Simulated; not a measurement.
# TaC (Fm-3m): settings compared, part 2 of 2

Earlier steps stand in the parts before.

### 4 Density of states, PBEsol+U (volume scaled by 1.25)

Input file run.py:

```python
import json

import ase.io
import numpy as np

import dft as az

atoms = ase.io.read("TaC.cif")
atoms.info.pop("occupancy", None)

calculation = (
    az.Crystal.from_ase(atoms)
    .calculation()
    .kpoints(10, 10, 10)
    .functional("pbesol")
    .pseudopotentials(kind="nc", source="spms", xc_functional="pbe")
    .hubbard(projectors="atomic", double_counting="fll")
    .hubbard("Ta", "d", u_eff=7.0)
    .scf(extra_bands=6)
    .occupations(method="gaussian", width=0.05)
    .density_of_states(energy_step=0.05, projected=False, nscf_kmesh=(15, 15, 15))
    .forces()
    .stress()
    .band_table(publish=True)
)
outcome = calculation.run(threads=2, events_out="events.jsonl")

report = outcome.report
for line in open("events.jsonl"):
    event = json.loads(line)
    if event["event"] == "scf_iter":
        d = event["data"]
        print(f"SCF {d['iter']:3d}  HF = {d['harris_foulkes_ev']:.6f} eV  dr2 = {d['dr2_ev']:.2e} eV")
    elif event["event"] in ("relax_step", "md_step"):
        d = event["data"]
        print(f"{event['event']} {d['step']:3d}  E = {d['lagrangian_ev']:.6f} eV")
np.set_printoptions(precision=5, suppress=True, linewidth=110)
print("converged:", report["converged"], "after", report["n_iterations"], "iterations")
print(f"free energy {report['free_energy_ev']:.6f} eV, Fermi level {report['fermi_energy_ev']:.4f} eV")
for key in ("band_edges_ev", "magnetization_mub", "site_moments_mub", "site_moments_nc_mub", "forces_ev_ang",
                "stress_gpa"):
    if report.get(key) is not None:
        print(key, np.array(report[key]), sep="\n")
```

Input file TaC.cif:

```cif
data_TaC
_cell_length_a 3.38655239
_cell_length_b 3.38655239
_cell_length_c 3.38655239
_cell_angle_alpha 60.00000000
_cell_angle_beta 60.00000000
_cell_angle_gamma 60.00000000
_space_group_name_H-M_alt 'P1'
_space_group_name_Hall 'P 1'
_space_group_IT_number 1
loop_
_space_group_symop_operation_xyz
'x,y,z'
loop_
_atom_site_label
_atom_site_type_symbol
_atom_site_symmetry_multiplicity
_atom_site_Wyckoff_symbol
_atom_site_fract_x
_atom_site_fract_y
_atom_site_fract_z
_atom_site_occupancy
Ta1 Ta 1 a 0.0000000000 0.0000000000 0.0000000000 1
C1 C 1 a 0.5000000000 0.5000000000 0.5000000000 1
```

Potentials or basis: SPMS NC.

Started as:

```bash
> python run.py
```

Log:

```text
DeckWarning: basis.ecutwfc = 1034.032677347544 eV, auto-derived from the records' recommended cutoffs: set by C (normal level)
PlacementWarning: RAYON_NUM_THREADS=2 ignored (pool sized by the plan → 2); use plan(threads=…)
SCF   1  HF = -1933.898115 eV  dr2 = 6.60e+00 eV
SCF   2  HF = -1934.930996 eV  dr2 = 6.34e+00 eV
SCF   3  HF = -1934.041718 eV  dr2 = 7.67e-02 eV
SCF   4  HF = -1934.761775 eV  dr2 = 3.38e-02 eV
SCF   5  HF = -1934.776876 eV  dr2 = 2.37e-02 eV
SCF   6  HF = -1934.768722 eV  dr2 = 4.26e-05 eV
SCF   7  HF = -1934.768857 eV  dr2 = 7.02e-06 eV
SCF   8  HF = -1934.768874 eV  dr2 = 3.87e-06 eV
SCF   9  HF = -1934.768873 eV  dr2 = 7.19e-07 eV
SCF  10  HF = -1934.768872 eV  dr2 = 4.54e-08 eV
converged: True after 10 iterations
free energy -1934.768872 eV, Fermi level 15.1605 eV
magnetization_mub
0.0
forces_ev_ang
[[-0.  0. -0.]
 [-0.  0. -0.]]
stress_gpa
[[-55.11729  -0.       -0.     ]
 [ -0.      -55.11729   0.     ]
 [ -0.        0.      -55.11729]]
```

dos.tsv:

```text
# E-E_F[eV]	g_bin_mean(E)[states/eV]	N(E)
# format = dft-dos/2
# fermi_ev = 15.190378
# fermi_mp_grid = 15 15 15
# fermi_mp_shift = 0 0 0
# nscf_kmesh_grid = 15 15 15
# nscf_kmesh_shift = 0 0 0
# tetrahedron_fermi_ev = 15.227457
# g_bin_mean(E): the states in a bin one row spacing wide, centred on E, divided by that spacing. States that the method places at a single energy (under output.dos.method: tetrahedron, those of a tetrahedron whose four corners have one energy) are counted whole in the row whose bin holds that energy (on the edge of two bins, in the lower row). The sum of g_bin_mean over a run of rows, times the row spacing, is the number of states from half a spacing under the first of them to half a spacing over the last (a plain sum, not the trapezoid rule).
-69.270576	0.000000e0	0.000000e0
-69.220576	0.000000e0	0.000000e0
-69.170576	0.000000e0	0.000000e0
-69.120576	0.000000e0	0.000000e0
-69.070576	0.000000e0	0.000000e0
-69.020576	0.000000e0	0.000000e0
[... 1636 lines left out ...]
12.829424	0.000000e0	3.000000e1
12.879424	0.000000e0	3.000000e1
```

occupation_matrices:

```text
# The occupation matrices of the corrected shells as a run of the program 0.0.0 ended. An entry of
# hamiltonian.hubbard.sites starts from them by `starting_ns: <path of this file>`, where that key's refused
# combinations let it.
# Free energy -1934.768872 eV.
format: dft-occupation-matrices/1
state: converged
spin: unpolarized
projectors: atomic
projection_frame: null
lattice: # Å
  - [3.38655239, 0.0, 0.0]
  - [1.6932761950000004, 2.9328404009869056, 0.0]
  - [1.6932761950000004, 0.9776134669956353, 2.7651084475676186]
atoms: # fractions of the lattice vectors
  - {symbol: Ta, position: [0.0, 0.0, 0.0]}
  - {symbol: C, position: [0.5, 0.5, 0.5]}
sites: # a site counts the atoms from 0
  - {site: 0, l: d, shell: 5, starting_ns: [{spin: up, occupation_matrix: site0_d}]} # 5.832 electrons, filled orbitals 0
occupation_matrices: # on the real harmonics m = 0, +1, -1, ... of the Cartesian axes; of spinors up first
  site0_d:
    matrix:
      - [0.5268831591670847, 4.0549161250957866e-17, 2.4923097440010533e-17, 1.5569143196891844e-16, 2.7755575615628914e-17]
      - [4.0007060164715114e-17, 0.6207680141400294, 1.4203048459560108e-17, 1.8661829893906745e-17, 0.06638661760208474]
      - [1.532790821351382e-17, 1.22514845490862e-17, 0.6207680141400294, 0.06638661760208478, -5.2909066017292616e-17]
      - [1.43982048506075e-16, 1.7279472123987727e-17, 0.0663866176020848, 0.5738255866535574, -2.6454533008646308e-17]
      - [3.0140820395097023e-17, 0.0663866176020848, -5.263801547417124e-17, -3.1008182133085427e-17, 0.5738255866535572]
```

Wall time 4.8 s (2 threads of Arm Neoverse V1, shared host); peak memory 0.52 GiB.

What came out:

- Free energy: -1934.7689 eV
- Pressure: -55.1 GPa
- Band gap on the k mesh: none (metal or under the smearing width)
- Density of states at the Fermi level: 0.82 states/eV per cell

States per cell in windows of 1 eV (zero at the Fermi level; states under -8 eV left out):
| from (eV) | total |
| --- | --- |
| -8.0 | 0.07 |
| -7.0 | 0.63 |
| -6.0 | 0.93 |
| -5.0 | 2.71 |
| -4.0 | 1.18 |
| -3.0 | 0.44 |
| -2.0 | 0.35 |
| -1.0 | 0.71 |
| 0.0 | 1.09 |
| 1.0 | 1.72 |
| 2.0 | 2.39 |
| 3.0 | 1.20 |
| 4.0 | 1.03 |
| 5.0 | 1.11 |
| 6.0 | 0.77 |
| 7.0 | 0.85 |

Eigenvalues of the final occupation matrices:
| site | spin | trace | eigenvalues |
| --- | --- | --- | --- |
| site 1 | 1 | 2.92 | 0.53 0.53 0.53 0.67 0.67 |

Caveat: U without spin polarisation on a metal has little footing; the U is typed as a test and isn't derived for this compound. Spin-orbit coupling is left out, which matters for the levels of Ta.

### 5 Optical spectrum, r2SCAN, non-collinear spin, program default start, spin-orbit coupling

Changes to run.py since step 4:

```diff
@@ -4,2 +4,3 @@
 import numpy as np
+import spglib
 
@@ -8,3 +9,4 @@
 atoms = ase.io.read("TaC.cif")
-atoms.info.pop("occupancy", None)
+cell, frac, numbers = spglib.find_primitive((atoms.cell[:], atoms.get_scaled_positions(), atoms.numbers), symprec=1e-5)
+atoms = ase.Atoms(numbers, cell=cell, scaled_positions=frac, pbc=True)
 
@@ -14,11 +16,8 @@
     .kpoints(10, 10, 10)
-    .functional("pbesol")
-    .pseudopotentials(kind="nc", source="spms", xc_functional="pbe")
-    .hubbard(projectors="atomic", double_counting="fll")
-    .hubbard("Ta", "d", u_eff=7.0)
-    .scf(extra_bands=6)
-    .occupations(method="gaussian", width=0.05)
-    .density_of_states(energy_step=0.05, projected=False, nscf_kmesh=(15, 15, 15))
-    .forces()
-    .stress()
+    .functional("r2scan")
+    .pseudopotentials(kind="paw_fr")
+    .spin("noncollinear", soc=True)
+    .scf(extra_bands=12)
+    .occupations(method="methfessel_paxton", width=0.1)
+    .optics(energy_range=(0.0, 14.0), broadening_width=0.05, nscf_kmesh=(13, 13, 13))
     .band_table(publish=True)
```

Input file TaC.cif:

```cif
data_TaC
_cell_length_a 4.44600000
_cell_length_b 4.44600000
_cell_length_c 4.44600000
_cell_angle_alpha 90.00000000
_cell_angle_beta 90.00000000
_cell_angle_gamma 90.00000000
_space_group_name_H-M_alt 'Fm-3m'
_space_group_name_Hall '-F 4 2 3'
_space_group_IT_number 225
loop_
_space_group_symop_operation_xyz
'x,y,z'
'-x,-y,-z'
'-y,x,z'
'y,-x,-z'
'-x,-y,z'
'x,y,-z'
'y,-x,z'
'-y,x,-z'
'x,-y,-z'
'-x,y,z'
'-y,-x,-z'
'y,x,z'
'-x,y,-z'
'x,-y,z'
'y,x,-z'
'-y,-x,z'
'z,x,y'
'-z,-x,-y'
'z,-y,x'
'-z,y,-x'
'z,-x,-y'
'-z,x,y'
'z,y,-x'
'-z,-y,x'
'-z,x,-y'
'z,-x,y'
'-z,-y,-x'
'z,y,x'
'-z,-x,y'
'z,x,-y'
'-z,y,x'
'z,-y,-x'
'y,z,x'
'-y,-z,-x'
'x,z,-y'
'-x,-z,y'
'-y,z,-x'
'y,-z,x'
'-x,z,y'
'x,-z,-y'
'-y,-z,x'
'y,z,-x'
'-x,-z,-y'
'x,z,y'
'y,-z,-x'
'-y,z,x'
'x,-z,y'
'-x,z,-y'
'x,y+1/2,z+1/2'
'-x,-y+1/2,-z+1/2'
'-y,x+1/2,z+1/2'
'y,-x+1/2,-z+1/2'
[... 63 lines left out ...]
'-z+1/2,y,-x+1/2'
'z+1/2,-x,-y+1/2'
'-z+1/2,x,y+1/2'
'z+1/2,y,-x+1/2'
'-z+1/2,-y,x+1/2'
'-z+1/2,x,-y+1/2'
'z+1/2,-x,y+1/2'
'-z+1/2,-y,-x+1/2'
'z+1/2,y,x+1/2'
'-z+1/2,-x,y+1/2'
'z+1/2,x,-y+1/2'
'-z+1/2,y,x+1/2'
'z+1/2,-y,-x+1/2'
'y+1/2,z,x+1/2'
'-y+1/2,-z,-x+1/2'
'x+1/2,z,-y+1/2'
'-x+1/2,-z,y+1/2'
'-y+1/2,z,-x+1/2'
'y+1/2,-z,x+1/2'
'-x+1/2,z,y+1/2'
'x+1/2,-z,-y+1/2'
'-y+1/2,-z,x+1/2'
'y+1/2,z,-x+1/2'
'-x+1/2,-z,-y+1/2'
'x+1/2,z,y+1/2'
'y+1/2,-z,-x+1/2'
'-y+1/2,z,x+1/2'
'x+1/2,-z,y+1/2'
'-x+1/2,z,-y+1/2'
'x+1/2,y+1/2,z'
'-x+1/2,-y+1/2,-z'
'-y+1/2,x+1/2,z'
'y+1/2,-x+1/2,-z'
'-x+1/2,-y+1/2,z'
'x+1/2,y+1/2,-z'
'y+1/2,-x+1/2,z'
'-y+1/2,x+1/2,-z'
'x+1/2,-y+1/2,-z'
'-x+1/2,y+1/2,z'
'-y+1/2,-x+1/2,-z'
'y+1/2,x+1/2,z'
'-x+1/2,y+1/2,-z'
'x+1/2,-y+1/2,z'
'y+1/2,x+1/2,-z'
'-y+1/2,-x+1/2,z'
'z+1/2,x+1/2,y'
'-z+1/2,-x+1/2,-y'
'z+1/2,-y+1/2,x'
'-z+1/2,y+1/2,-x'
'z+1/2,-x+1/2,-y'
'-z+1/2,x+1/2,y'
'z+1/2,y+1/2,-x'
'-z+1/2,-y+1/2,x'
'-z+1/2,x+1/2,-y'
'z+1/2,-x+1/2,y'
'-z+1/2,-y+1/2,-x'
'z+1/2,y+1/2,x'
'-z+1/2,-x+1/2,y'
'z+1/2,x+1/2,-y'
'-z+1/2,y+1/2,x'
'z+1/2,-y+1/2,-x'
'y+1/2,z+1/2,x'
'-y+1/2,-z+1/2,-x'
'x+1/2,z+1/2,-y'
'-x+1/2,-z+1/2,y'
'-y+1/2,z+1/2,-x'
'y+1/2,-z+1/2,x'
'-x+1/2,z+1/2,y'
'x+1/2,-z+1/2,-y'
'-y+1/2,-z+1/2,x'
'y+1/2,z+1/2,-x'
'-x+1/2,-z+1/2,-y'
'x+1/2,z+1/2,y'
'y+1/2,-z+1/2,-x'
'-y+1/2,z+1/2,x'
'x+1/2,-z+1/2,y'
'-x+1/2,z+1/2,-y'
loop_
_atom_site_label
_atom_site_type_symbol
_atom_site_symmetry_multiplicity
_atom_site_Wyckoff_symbol
_atom_site_fract_x
_atom_site_fract_y
_atom_site_fract_z
_atom_site_occupancy
Ta1 Ta 4 a 0.0000000000 0.0000000000 0.0000000000 1
C1 C 4 b 0.5000000000 0.0000000000 0.0000000000 1
```

Potentials or basis: built-in PAW.

Started as:

```bash
> python run.py
```

Log:

```text
DeckWarning: basis.ecutwfc = 500 eV, auto-derived from the records' recommended cutoffs: set by Ta (their level for a meta-GGA)
PlacementWarning: RAYON_NUM_THREADS=2 ignored (pool sized by the plan → 2); use plan(threads=…)
RunWarning: output.optics found no split into filled and empty bands, so it gives no eps_inf: at k=1 band 20 holds 0.856 electrons, where an insulator holds 1 in each band up to the highest filled one and none above it (bands and k-points counted from 0, the k-points in the symmetry-reduced set that the sum ran over: that of output.optics.nscf_kmesh where it is set). The table's columns eps2_interband_… and eps1_interband_… hold [...]
SCF   1  HF = -10174.019771 eV  dr2 = 3.26e+00 eV
SCF   2  HF = -10173.370937 eV  dr2 = 1.14e-01 eV
SCF   3  HF = -10173.415131 eV  dr2 = 3.39e-02 eV
SCF   4  HF = -10173.448081 eV  dr2 = 1.18e-03 eV
SCF   5  HF = -10173.447935 eV  dr2 = 7.96e-05 eV
SCF   6  HF = -10173.447949 eV  dr2 = 3.24e-06 eV
SCF   7  HF = -10173.447950 eV  dr2 = 1.51e-07 eV
SCF   8  HF = -10173.447951 eV  dr2 = 1.84e-09 eV
SCF   9  HF = -10173.447951 eV  dr2 = 1.91e-11 eV
SCF  10  HF = -10173.447951 eV  dr2 = 2.65e-13 eV
converged: True after 10 iterations
free energy -10173.447951 eV, Fermi level 20.1461 eV
magnetization_mub
0.0
site_moments_nc_mub
[[0. 0. 0.]
 [0. 0. 0.]]
```

engine_input.yaml:

```text
crystal:
  lattice:
    - [0.0, 2.223, 2.223]
    - [2.223, 0.0, 2.223]
    - [2.223, 2.223, 0.0]
  atoms:
    - { symbol: Ta, position: [0.0, 0.0, 0.0] }
    - { symbol: C, position: [0.5, 0.5, 0.5] }
kpoints:
  mp_grid:
    grid: [10, 10, 10]
hamiltonian:
  xc: r2scan
  pseudopotentials:
    kind: paw_fr
magnetization:
  noncollinear: true
  spin_orbit: true
scf:
  n_extra_bands: 12
  occupations:
    method: methfessel_paxton
    width: 0.1
output:
  optics:
    e_range: [0.0, 14.0]
    sigma: 0.05
    nscf_kmesh:
      grid: [13, 13, 13]
  eigenvalues: true
```

It took 30 s on 2 threads of Arm Neoverse V1, shared host; peak memory 0.59 GiB.

Results:

| Property | Result |
| --- | --- |
| Free energy | -10173.4480 eV |
| Band gap on the k mesh | none (metal or under the smearing width) |
| Net moment | 0.00 μB per cell |
| Absolute moment | 0.00 μB per cell |

Dielectric function (mean over the directions given):
| energy (eV) | real part | imaginary part |
| --- | --- | --- |
| 0.60 | -146.89 | 31.08 |
| 0.90 | -57.61 | 0.25 |
| 1.20 | -29.97 | 0.91 |
| 1.60 | -14.84 | 17.09 |
| 1.90 | -11.86 | 5.69 |
| 2.30 | -10.46 | 1.05 |
| 2.60 | 3.48 | 0.04 |
| 3.00 | 5.51 | 5.89 |
| 3.30 | 5.92 | 3.31 |
| 3.60 | 3.65 | 7.00 |
| 4.00 | 8.11 | 3.38 |
| 4.30 | 5.60 | 14.17 |
| 4.70 | 3.12 | 23.10 |
| 5.00 | -0.72 | 16.26 |
| 5.40 | -2.78 | 11.70 |
| 5.70 | 1.38 | 16.49 |
| 6.00 | 1.44 | 14.82 |
| 6.40 | 5.76 | 7.34 |
| 6.70 | -2.42 | 7.59 |
| 7.10 | -0.09 | 6.19 |
| 7.40 | 1.72 | 10.96 |
| 7.80 | -3.28 | 10.50 |
| 8.10 | -4.02 | 4.74 |
| 8.50 | -1.98 | 7.17 |
| 8.80 | -4.10 | 2.92 |
| 9.10 | 3.13 | 5.53 |
| 9.50 | -3.16 | 8.16 |
| 9.80 | -3.72 | 5.40 |
| 10.20 | -0.53 | 8.29 |
| 10.50 | -1.70 | 2.46 |
| 10.90 | -4.92 | 4.59 |
| 11.20 | -2.88 | 4.43 |
| 11.50 | -1.70 | 3.46 |
| 11.90 | 1.06 | 3.94 |
| 12.20 | -0.27 | 5.40 |
| 12.60 | -0.60 | 4.96 |
| 12.90 | -2.11 | 8.48 |
| 13.30 | -2.75 | 3.35 |
| 13.60 | -2.74 | 2.87 |
| 14.00 | -3.38 | 3.33 |

Moments on the atoms (μB; x, y, z):
```
Ta  0.00 0.00 0.00
C   0.00 0.00 0.00
```

Caveat: spectra need much finer meshes, so this one isn't converged; independent-particle spectra lack excitons; the intraband (Drude) part of a metal's response may be missing; the PAW data sets were made with another functional, which shifts forces and pressure a little.

### 6 Overview

```tsv
task	level	potentials or basis	spin	U	cell	cutoff (eV)	smearing	driver	hubbard projectors	double counting	broadening	other keys	gap on the mesh (eV)	pressure (GPa)
ladder of functionals	LDA	built-in PAW earlier set	off	-	volume scaled by 1.15	820	methfessel-paxton 0.1 eV	chain	-	-	-	-	none	-41.1
ladder of functionals	LDA	built-in PAW earlier set	off	-	volume scaled by 1.15	820	methfessel-paxton 0.1 eV	-	-	-	-	-	none	-41.1
density of states	PBEsol+U	SPMS NC	off	Ta d U = 7 eV	volume scaled by 1.25	1034	gaussian 0.05 eV	chain	atomic	fll	-	-	none	-55.1
optical spectrum	r2SCAN	built-in PAW	non-collinear, program default start, SOC	-	as given	500	methfessel-paxton 0.1 eV	chain	-	-	0.05 eV	hamiltonian.xc = r2scan	none	-
```

Alike in all rows: k mesh 10 × 10 × 10.

Caveats: the PAW data sets come from PBE, with cores solved anew for the run's functional, which leaves a small shift of forces and pressure (some runs); U without spin polarisation on a metal has little footing (some runs); the U is typed as a test and isn't derived for this compound (some runs); spectra need much finer meshes, so this one isn't converged (some runs); independent-particle spectra lack excitons (some runs); the intraband (Drude) part of a metal's response may be missing (some runs); the PAW data sets were made with another functional, which shifts forces and pressure a little (some runs).

Absolute energies hang on the potentials; compare differences alone.
